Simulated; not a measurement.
# KBH4: do the settings matter for the field gradients?

Cell: a Materials Project structure (computed, not necessarily an observed phase), taken as it stands.

```
K B H
1.0
     4.66337    0.00000    0.00000
     0.00000    4.67774    0.00000
    -0.00767    0.00000    6.54861
K B H
2 2 8
Cartesian
  3.4927 3.5083 4.9122
  1.1630 1.1694 1.6364
  1.1624 1.1694 4.9112
  3.4933 3.5083 1.6374
  2.4930 3.5083 0.9307
  3.4927 4.5074 2.3450
  4.4943 3.5083 0.9314
  0.1614 1.1694 5.6172
  1.1630 0.1703 4.2037
  1.1630 2.1686 4.2037
  2.1627 1.1694 5.6179
  3.4927 2.5092 2.3450
```

Sites (sets of like atoms) are named by element and the number of their first atom in this list.

Reference run. The numbers come from a DFT calculation (PBE, plane waves and PAW, scalar-relativistic, 420 eV cutoff, Γ-centred 6×6×4 k-points, Fermi–Dirac smearing 0.02 eV).

Task: The input is changed as follows: `scf.convergence.dr2_threshold`: not typed → 1e-16; `scf.max_iter`: not typed → 50. What happens to V_zz (10²¹ V/m²) and η?

Result: 

| site | atom | V_zz reference | η reference | V_zz changed | η changed |
| --- | --- | --- | --- | --- | --- |
| K | 1 | -0.17 | 0.15 | -0.17 | 0.15 |
| H5 | 5 | 1.78 | 0.00 | 1.78 | 0.00 |
| H6 | 6 | 1.79 | 0.00 | 1.79 | 0.00 |

All printed values agree. Sites with |V_zz| of 0.02 or less aren't listed. SCF iterations: 6 and 12. The changed input holds an SCF threshold far outside the usual range, which doesn't reach the result here.

On the reference run: The lattice is static: at room temperature BH₄ may turn and average the couplings of its hydrogen.

Time and hardware: of two timed runs behind this (inputs of 12 atoms), the shorter took 17 s of wall time and the longer 21 s, on one thread of Arm Neoverse V1. Launch command: `dft run input.yaml --threads 1 --pin off --max-ram 2560MiB --backend cpu --events-out ev --progress --plain --runs-dir out`. The hosts were shared with other jobs. The program was a development build.
